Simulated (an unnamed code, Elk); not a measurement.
## Tc: a sweep of one setting

```xyz
2
Lattice="2.7400 0.0000 0.0000 -1.3700 2.3729 0.0000 0.0000 0.0000 4.3980" Properties=species:S:1:pos:R:3 pbc="T T T"
Tc    0.0000    1.5819    1.0995
Tc    1.3700    0.7910    3.2985
```

Atoms are numbered in the order listed.

The cell is COD entry 1541062, as deposited and not checked against the literature; nothing was relaxed.

Sphere radii of the base run: Tc 2.36 bohr.

All numbers below come from Elk 11.2.3 with local patches, DFT, PBE, all-electron APW+lo, Dirac cores, scalar-relativistic bands.

The runs use a Γ-centred 14×14×8 k mesh, Fermi–Dirac smearing of 0.0272 eV, R·Kmax = 8 on the mean sphere radius, lmax = 10, no spin polarisation; the unnamed code's LAPW agrees with Elk's plain run of this crystal in finding no gap (where the two part, Elk's levels and gaps are left out). One setting is then changed at a time.

```csv
lmaxo,free energy less the base's (meV/atom),Vzz Tc1 (10²¹ V/m²),Tc1 1s below the Fermi level (eV),charge in the sphere of Tc1 (e),loops,basis size at Γ
7 (base),0.0,-1.74,20851.77,41.085,18,171
4,?,?,20851.78,41.086,18,171
5,3.6,-1.61,20851.77,41.087,18,171
9,-0.1,-1.73,20851.77,41.085,18,171
```

Q: What belongs in the row "4", column "free energy less the base's (meV/atom)"?

A: 10.2.

Q: What belongs in the row "4", column "Vzz Tc1 (10²¹ V/m²)"?

A: -1.56.

Wall-clock with 2 atoms in the input: unnamed code, 47 s, on one thread of Arm Neoverse N1 or Arm Neoverse V2 (where recorded). Some hosts were shared, and the unnamed code was a development build.
